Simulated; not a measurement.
A run of the program is set up as follows.

The input input.yaml:

```yaml
crystal:
  lattice:
    - [4.9165578074, 0.0, 0.0]
    - [-2.4582789037, 4.2578639604, 0.0]
    - [0.0, 0.0, 5.4316252501]
  atoms:
    - { symbol: Si, position: [0.46879823, 0.0, 0.6666666667] }
    - { symbol: Si, position: [0.53120177, 0.53120177, 0.0] }
    - { symbol: Si, position: [0.0, 0.46879823, 0.3333333333] }
    - { symbol: O, position: [0.73143979, 0.14453836, 0.4521804] }
    - { symbol: O, position: [0.85546164, 0.58690143, 0.1188470667] }
    - { symbol: O, position: [0.41309857, 0.26856021, 0.7855137333] }
    - { symbol: O, position: [0.26856021, 0.41309857, 0.2144862667] }
    - { symbol: O, position: [0.58690143, 0.85546164, 0.8811529333] }
    - { symbol: O, position: [0.14453836, 0.73143979, 0.5478196] }
hamiltonian:
  xc: pbe
  pseudopotentials: { kind: paw }
  dispersion: d3bj
kpoints:
  mp_grid: { grid: [6, 6, 5] }
scf:
  occupations: { method: fermi_dirac, width: 0.05 }
output:
  forces: true
  stress: true
  eigenvalues: true
relax:
  f_tol: 0.01
  max_steps: 40
  cell: { stress_tol: 0.05 }
```

Potentials or basis: built-in PAW.

Launch:

```bash
$ dft run input.yaml --threads 4 --pin off --max-ram 11264MiB --backend cpu --events-out ev --progress --plain --runs-dir out
```

Task: Predict the relaxed cell.

Result: a = 4.918 Å, b = 4.918 Å, c = 5.427 Å, α = 90.00°, β = 90.00°, γ = 120.00°.

Task: Predict the band gap on the k mesh.

Result: 5.83 eV, indirect (least direct gap 6.11 eV).

Task: Estimate the relaxed volume.

Result: 12.63 Å³/atom.

Task: Predict the space group after relaxing (to 0.05 Å).

Result: P3_221 (No. 154).

Forces on the atoms (eV/Å):
```
Si   0.004  0.000  0.000
Si  -0.002 -0.004  0.000
Si  -0.002  0.004  0.000
O   -0.004  0.007 -0.008
O   -0.004 -0.007 -0.008
O    0.008  0.001 -0.008
O   -0.004  0.007  0.008
O   -0.004 -0.007  0.008
O    0.008 -0.001  0.008
```

Caveat: odd divisions of the mesh miss points on the zone boundary, where band edges often lie, so the gap on the mesh can be too wide; the plane-wave basis is chosen anew once the cell has moved, so the energies of steps on either side of that aren't comparable; the pressure holds a Pulay correction of +0.6 GPa for the finite cutoff. A k mesh can miss the band edges.

Cost: the PBE+D3(BJ) cell relaxation behind this (9 atoms in its input) needed 12 s (wall time) on 4 threads of Arm Neoverse V2, with a peak memory of 0.43 GiB. The host was shared with other jobs. The program was a development build.
